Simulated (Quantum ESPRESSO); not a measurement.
# BN (P6_3/mmc): a volume series of phonon spectra, part 3 of 9

Aim: how the vibrations of BN shift with volume, and the expansion that follows.

Measurements to reproduce:
- volume expansion coefficient 39.6 1e-6/K near room temperature (given in “Anisotropic thermo-mechanical response of layered hexagonal boron nitride and black phosphorus: application as a simultaneous pressure and temperature sensor”, 2023, arxiv:2307.07533)

Quantum ESPRESSO 7.5; DFT LDA, scalar-relativistic, plane waves, GBRV ultrasoft pseudopotentials.

So far. Step 2 (A first coarse run): The start is under -2.1 GPa at this level and looks like an insulator or semiconductor on this mesh. Step 3 (Relaxation): After the last step pw.x solved the final cell once more on a basis chosen for it, which moves the energy without moving the atoms.

The database entry behind the starting cell differs from later determinations by our own check (about 0.3 % short, minor phase), so it need not match the best structure at ambient conditions.

**4. Ground state at this cell**

A tight ground state at this cell gives the energy of this member; its pressure is the stress at this cutoff, which can carry an offset from the finite basis.

Contents of scf.in:

```
&control
   calculation = 'scf'
   prefix = 'x'
   outdir = './tmp'
   pseudo_dir = './pseudo'
   tprnfor = .true.
   tstress = .true.
/
&system
   ibrav = 0
   nat = 4
   ntyp = 2
   ecutwfc = 45.0
   ecutrho = 270.0
   occupations = 'fixed'
   nbnd = 10
/
&electrons
   conv_thr = 1.0d-12
   mixing_beta = 0.7
   electron_maxstep = 100
/
ATOMIC_SPECIES
 B      10.8100  B.upf
 N      14.0070  N.upf
CELL_PARAMETERS angstrom
     2.491935285    0.000000000    0.000000000
    -1.245967642    2.158079261    0.000000000
     0.000000000    0.000000000    6.463890874
ATOMIC_POSITIONS crystal
 B      0.333333333   0.666666667   0.250000000
 B      0.666666667   0.333333333   0.750000000
 N      0.333333333   0.666666667   0.750000000
 N      0.666666667   0.333333333   0.250000000
K_POINTS automatic
 12 12 4 0 0 0
```

Command:

```bash
OMP_NUM_THREADS=1 mpirun -n 8 pw.x -nk 8 -in scf.in > scf.out
```

Log:

```text
[banner, memory and clock lines left out]
Program PWSCF v.7.5

     Message from routine setup:
     using ibrav=0 with symmetry is DISCOURAGED, use correct ibrav instead

     G-vector sticks info

     bravais-lattice index     =            0
     lattice parameter (alat)  =       4.7091  a.u.
     unit-cell volume          =     234.5820 (a.u.)^3
     number of atoms/cell      =            4
     number of atomic types    =            2
     number of electrons       =        16.00
     number of Kohn-Sham states=           10
     kinetic-energy cutoff     =      45.0000  Ry
     charge density cutoff     =     270.0000  Ry
     scf convergence threshold =      1.0E-12
     mixing beta               =       0.7000
     number of iterations used =            8  plain     mixing
     Exchange-correlation= SLA  PZ   NOGX NOGC
                           (   1   1   0   0   0   0   0)

     celldm(1)=   4.709075  celldm(2)=   0.000000  celldm(3)=   0.000000
     celldm(4)=   0.000000  celldm(5)=   0.000000  celldm(6)=   0.000000

     crystal axes: (cart. coord. in units of alat)
               a(1) = (   1.000000   0.000000   0.000000 )
               a(2) = (  -0.500000   0.866025   0.000000 )
               a(3) = (   0.000000   0.000000   2.593924 )

     reciprocal axes: (cart. coord. in units 2 pi/alat)
               b(1) = (  1.000000  0.577350 -0.000000 )
               b(2) = (  0.000000  1.154701  0.000000 )
               b(3) = (  0.000000 -0.000000  0.385516 )

     PseudoPot. # 1 for B  read from file:
     ./pseudo/B.upf
     Pseudo is Ultrasoft + core correction, Zval =  3.0
     Using radial grid of  781 points,  4 beta functions with:
                l(1) =   0
                l(2) =   0
                l(3) =   1
                l(4) =   1
     Q(r) pseudized with  8 coefficients,  rinner =    1.100   1.100   1.100

     PseudoPot. # 2 for N  read from file:
     ./pseudo/N.upf
     Pseudo is Ultrasoft + core correction, Zval =  5.0
     Using radial grid of  729 points,  4 beta functions with:
                l(1) =   0
                l(2) =   0
                l(3) =   1
                l(4) =   1
     Q(r) pseudized with  8 coefficients,  rinner =    0.900   0.900   0.900

     atomic species   valence    mass     pseudopotential
     B                 3.00    10.81000     B ( 1.00)
     N                 5.00    14.00700     N ( 1.00)

     24 Sym. Ops., with inversion, found (12 have fractional translation)

   Cartesian axes

     site n.     atom                  positions (alat units)
         1        B      tau(   1) = (  -0.0000000   0.5773503   0.6484810  )
         2        B      tau(   2) = (   0.5000000   0.2886751   1.9454430  )
         3        N      tau(   3) = (  -0.0000000   0.5773503   1.9454430  )
         4        N      tau(   4) = (   0.5000000   0.2886751   0.6484810  )

     number of k points=    57
                       cart. coord. in units 2pi/alat
        k(    1) = (   0.0000000   0.0000000   0.0000000), wk =   0.0034722
        k(    2) = (   0.0000000   0.0000000   0.0963791), wk =   0.0069444
        k(    3) = (   0.0000000   0.0000000  -0.1927581), wk =   0.0034722
        k(    4) = (   0.0000000   0.0962250   0.0000000), wk =   0.0208333
        k(    5) = (   0.0000000   0.0962250   0.0963791), wk =   0.0416667
        k(    6) = (   0.0000000   0.0962250  -0.1927581), wk =   0.0208333
        k(    7) = (   0.0000000   0.1924501   0.0000000), wk =   0.0208333
        k(    8) = (   0.0000000   0.1924501   0.0963791), wk =   0.0416667
        k(    9) = (   0.0000000   0.1924501  -0.1927581), wk =   0.0208333
        k(   10) = (   0.0000000   0.2886751   0.0000000), wk =   0.0208333
        k(   11) = (   0.0000000   0.2886751   0.0963791), wk =   0.0416667
        k(   12) = (   0.0000000   0.2886751  -0.1927581), wk =   0.0208333
        k(   13) = (   0.0000000   0.3849002   0.0000000), wk =   0.0208333
        k(   14) = (   0.0000000   0.3849002   0.0963791), wk =   0.0416667
        k(   15) = (   0.0000000   0.3849002  -0.1927581), wk =   0.0208333
        k(   16) = (   0.0000000   0.4811252   0.0000000), wk =   0.0208333
[...]
k(   50) = (   0.2500000   0.4330127   0.0963791), wk =   0.0416667
        k(   51) = (   0.2500000   0.4330127  -0.1927581), wk =   0.0208333
        k(   52) = (   0.2500000   0.5292377   0.0000000), wk =   0.0416667
        k(   53) = (   0.2500000   0.5292377   0.0963791), wk =   0.0833333
        k(   54) = (   0.2500000   0.5292377  -0.1927581), wk =   0.0416667
        k(   55) = (   0.3333333   0.5773503   0.0000000), wk =   0.0069444
        k(   56) = (   0.3333333   0.5773503   0.0963791), wk =   0.0138889
        k(   57) = (   0.3333333   0.5773503  -0.1927581), wk =   0.0069444

     Dense  grid:    17655 G-vectors     FFT dimensions: (  25,  25,  64)

     Smooth grid:     9491 G-vectors     FFT dimensions: (  24,  24,  54)

     Initial potential from superposition of free atoms

     starting charge      15.9995, renormalised to      16.0000
     Starting wfcs are   16 randomized atomic wfcs

     per-process dynamical memory:    15.5 Mb

     Self-consistent Calculation

     iteration #  1     ecut=    45.00 Ry     beta= 0.70
     Davidson diagonalization with overlap
     ethr =  1.00E-02,  avg # of iterations =  2.2

     total energy              =     -53.19172880 Ry
     estimated scf accuracy    <       0.80062631 Ry

     iteration #  2     ecut=    45.00 Ry     beta= 0.70
     Davidson diagonalization with overlap
     ethr =  5.00E-03,  avg # of iterations =  2.1

     total energy              =     -53.40790279 Ry
     estimated scf accuracy    <       0.35205228 Ry

     iteration #  3     ecut=    45.00 Ry     beta= 0.70
     Davidson diagonalization with overlap
     ethr =  2.20E-03,  avg # of iterations =  2.0

     total energy              =     -53.46578534 Ry
     estimated scf accuracy    <       0.00330205 Ry

     iteration #  4     ecut=    45.00 Ry     beta= 0.70
     Davidson diagonalization with overlap
     ethr =  2.06E-05,  avg # of iterations =  3.8

     total energy              =     -53.46784988 Ry
     estimated scf accuracy    <       0.00187150 Ry

     iteration #  5     ecut=    45.00 Ry     beta= 0.70
     Davidson diagonalization with overlap
     ethr =  1.17E-05,  avg # of iterations =  2.2

     total energy              =     -53.46823584 Ry
     estimated scf accuracy    <       0.00003584 Ry

     iteration #  6     ecut=    45.00 Ry     beta= 0.70
     Davidson diagonalization with overlap
     ethr =  2.24E-07,  avg # of iterations =  2.5

[...]
estimated scf accuracy    <       0.00000010 Ry

     iteration #  9     ecut=    45.00 Ry     beta= 0.70
     Davidson diagonalization with overlap
     ethr =  6.27E-10,  avg # of iterations =  1.5

     total energy              =     -53.46823794 Ry
     estimated scf accuracy    <       0.00000001 Ry

     iteration # 10     ecut=    45.00 Ry     beta= 0.70
     Davidson diagonalization with overlap
     ethr =  6.69E-11,  avg # of iterations =  2.1

     total energy              =     -53.46823794 Ry
     estimated scf accuracy    <          1.9E-09 Ry

     iteration # 11     ecut=    45.00 Ry     beta= 0.70
     Davidson diagonalization with overlap
     ethr =  1.18E-11,  avg # of iterations =  2.2

     total energy              =     -53.46823794 Ry
     estimated scf accuracy    <          1.9E-10 Ry

     iteration # 12     ecut=    45.00 Ry     beta= 0.70
     Davidson diagonalization with overlap
     ethr =  1.22E-12,  avg # of iterations =  2.0

     End of self-consistent calculation

          k = 0.0000 0.0000 0.0000 (  1155 PWs)   bands (ev):

   -12.8747 -12.4918  -1.6983   0.8022   3.5088   3.5088   3.5568   3.5568
     9.9656  15.2527

          k = 0.0000 0.0000 0.0964 (  1160 PWs)   bands (ev):

   -12.8224 -12.5520  -1.3975   0.3398   3.5158   3.5158   3.5497   3.5497
    10.7457  14.4076

          k = 0.0000 0.0000-0.1928 (  1142 PWs)   bands (ev):

   -12.6912 -12.6912  -0.6030  -0.6030   3.5328   3.5328   3.5328   3.5328
    12.5517  12.5517

          k = 0.0000 0.0962 0.0000 (  1175 PWs)   bands (ev):

   -12.7367 -12.3596  -1.5078   0.9713   2.9565   3.0014   3.2422   3.2956
    10.2097  15.1475

          k = 0.0000 0.0962 0.0964 (  1169 PWs)   bands (ev):

   -12.6852 -12.4189  -1.2096   0.5121   2.9649   2.9988   3.2499   3.2877
    10.9697  14.4324

          k = 0.0000 0.0962-0.1928 (  1180 PWs)   bands (ev):

   -12.5559 -12.5559  -0.4224  -0.4224   2.9839   2.9839   3.2688   3.2688
    12.7145  12.7145

          k = 0.0000 0.1925 0.0000 (  1173 PWs)   bands (ev):

   -12.3296 -11.9703  -0.9425   1.4681   1.5480   1.6040   2.5957   2.6595
    10.8546  14.7179

          k = 0.0000 0.1925 0.0964 (  1182 PWs)   bands (ev):

   -12.2803 -12.0265  -0.6545   1.0009   1.5632   1.6253   2.6049   2.6501
    11.5447  14.2917

          k = 0.0000 0.1925-0.1928 (  1186 PWs)   bands (ev):

   -12.1568 -12.1568   0.1038   0.1038   1.5974   1.5974   2.6274   2.6274
    13.0455  13.0455

          k = 0.0000 0.2887 0.0000 (  1183 PWs)   bands (ev):

   -11.6784 -11.3507  -0.2531  -0.1698  -0.0263   1.8493   1.9222   2.2542
    11.7908  13.6107

          k = 0.0000 0.2887 0.0964 (  1191 PWs)   bands (ev):

   -11.6331 -11.4016  -0.2707  -0.1918   0.2859   1.8571   1.8599   1.9115
    12.2398  13.5258

          k = 0.0000 0.2887-0.1928 (  1192 PWs)   bands (ev):

   -11.5202 -11.5202  -0.2394  -0.2394   1.0211   1.0211   1.8856   1.8856
    13.0101  13.0101

          k = 0.0000 0.3849 0.0000 (  1189 PWs)   bands (ev):

   -10.8467 -10.5703  -2.0574  -1.9492   1.1794   1.2100   1.2892   3.2299
    11.5820  12.5928

          k = 0.0000 0.3849 0.0964 (  1196 PWs)   bands (ev):

   -10.8081 -10.6127  -2.0471  -1.9697   1.2215   1.2774   1.4447   2.8815
    11.5438  12.2592

          k = 0.0000 0.3849-0.1928 (  1202 PWs)   bands (ev):

   -10.7124 -10.7124  -2.0134  -2.0134   1.2494   1.2494   2.1232   2.1232
    11.7991  11.7991

          k = 0.0000 0.4811 0.0000 (  1196 PWs)   bands (ev):

   -10.0021  -9.8135  -3.5033  -3.3974   0.7914   0.8739   2.4930   4.1255
     9.7040  11.1817

          k = 0.0000 0.4811 0.0964 (  1201 PWs)   bands (ev):

[...]
k = 0.0000 0.4811-0.1928 (  1192 PWs)   bands (ev):

[...]
k = 0.0000-0.5774 0.0000 (  1206 PWs)   bands (ev):

[...]
k = 0.0000-0.5774 0.0964 (  1210 PWs)   bands (ev):

[...]
k = 0.0000-0.5774-0.1928 (  1192 PWs)   bands (ev):

[...]
k = 0.0833 0.1443 0.0000 (  1185 PWs)   bands (ev):

[...]
k = 0.0833 0.1443 0.0964 (  1182 PWs)   bands (ev):

[...]
k = 0.0833 0.1443-0.1928 (  1184 PWs)   bands (ev):

[...]
k = 0.0833 0.2406 0.0000 (  1183 PWs)   bands (ev):

[...]
k = 0.0833 0.2406 0.0964 (  1188 PWs)   bands (ev):

[...]
k = 0.0833 0.2406-0.1928 (  1192 PWs)   bands (ev):

[...]
k = 0.0833 0.3368-0.1928 (  1204 PWs)   bands (ev):

[...]
k = 0.0833 0.4330-0.1928 (  1198 PWs)   bands (ev):

[...]
k = 0.0833 0.5292-0.1928 (  1192 PWs)   bands (ev):

[...]
k = 0.1667 0.2887-0.1928 (  1206 PWs)   bands (ev):

[...]
k = 0.1667 0.3849-0.1928 (  1202 PWs)   bands (ev):

[...]
k = 0.1667 0.4811-0.1928 (  1200 PWs)   bands (ev):

[...]
k = 0.1667 0.5774 0.0000 (  1203 PWs)   bands (ev):

[...]
k = 0.1667 0.5774 0.0964 (  1200 PWs)   bands (ev):

[...]
k = 0.1667 0.5774-0.1928 (  1206 PWs)   bands (ev):

[...]
k = 0.2500 0.4330 0.0000 (  1195 PWs)   bands (ev):

[...]
k = 0.2500 0.4330 0.0964 (  1201 PWs)   bands (ev):

    -9.7206  -9.5883  -2.7964  -2.7629  -1.0454  -1.0066   3.1018   4.2021
    10.2708  10.8053

          k = 0.2500 0.4330-0.1928 (  1210 PWs)   bands (ev):

    -9.6552  -9.6552  -2.7817  -2.7817  -1.0302  -1.0302   3.6458   3.6458
    10.4454  10.4454

          k = 0.2500 0.5292 0.0000 (  1213 PWs)   bands (ev):

    -9.1624  -9.0750  -3.4004  -3.2756  -1.6480  -1.5796   3.9749   4.8530
     9.5179  10.1630

          k = 0.2500 0.5292 0.0964 (  1208 PWs)   bands (ev):

    -9.1495  -9.0877  -3.3842  -3.2961  -1.6424  -1.5938   4.1330   4.7663
     9.4735   9.9472

          k = 0.2500 0.5292-0.1928 (  1210 PWs)   bands (ev):

    -9.1185  -9.1185  -3.3423  -3.3423  -1.6224  -1.6224   4.4845   4.4845
     9.5861   9.5861

          k = 0.3333 0.5774 0.0000 (  1197 PWs)   bands (ev):

    -8.9123  -8.9123  -3.3036  -3.0991  -2.2299  -2.2299   4.7082   4.7082
     9.6512   9.6512

          k = 0.3333 0.5774 0.0964 (  1215 PWs)   bands (ev):

    -8.9120  -8.9120  -3.2746  -3.1300  -2.2356  -2.2356   4.7658   4.7658
     9.5037   9.5037

          k = 0.3333 0.5774-0.1928 (  1212 PWs)   bands (ev):

    -8.9117  -8.9117  -3.2031  -3.2031  -2.2413  -2.2413   4.8257   4.8257
     9.3585   9.3585

     highest occupied, lowest unoccupied level (ev):     4.8530    8.8965

!    total energy              =     -53.46823794 Ry
     estimated scf accuracy    <          5.7E-13 Ry

     The total energy is the sum of the following terms:
     one-electron contribution =     -14.35839708 Ry
     hartree contribution      =      15.59528345 Ry
     xc contribution           =     -16.84637780 Ry
     ewald contribution        =     -37.85874652 Ry

     convergence has been achieved in  12 iterations

     Forces acting on atoms (cartesian axes, Ry/au):

     atom    1 type  1   force =     0.00000000    0.00000000    0.00000000
     atom    2 type  1   force =    -0.00000000   -0.00000000    0.00000000
     atom    3 type  2   force =     0.00000000   -0.00000000   -0.00000000
     atom    4 type  2   force =     0.00000000    0.00000000    0.00000000

     Total force =     0.000000     Total SCF correction =     0.000000

     Computing stress (Cartesian axis) and pressure

          total   stress  (Ry/bohr**3)                   (kbar)     P=        0.35
   0.00000188  -0.00000000   0.00000000            0.28       -0.00        0.00
  -0.00000000   0.00000188   0.00000000           -0.00        0.28        0.00
   0.00000000   0.00000000   0.00000334            0.00        0.00        0.49

     XML data file, charge density, pseudopotentials, collected wavefunctions
```

It took 3.3 s on 8 MPI ranks of Arm Neoverse V1, shared host.

On a basis chosen for the relaxed cell the pressure is 0.035 GPa, small enough for phonons.

(Continued in part 4 of 9.)

[Logs are printed without paths, hosts, clocks, repeated set-up lines and the standing remarks that a program may print on its own settings, such as how far it seeks lower states.]

[Hosts, paths, dates, database ids (printed as entryN), source tags and the programs' standing remarks are cut or masked in the printed files.]

[A step with changed settings may run another functional than the one named; its input shows which.]

[Of the runs on displaced cells, only some may be shown.]
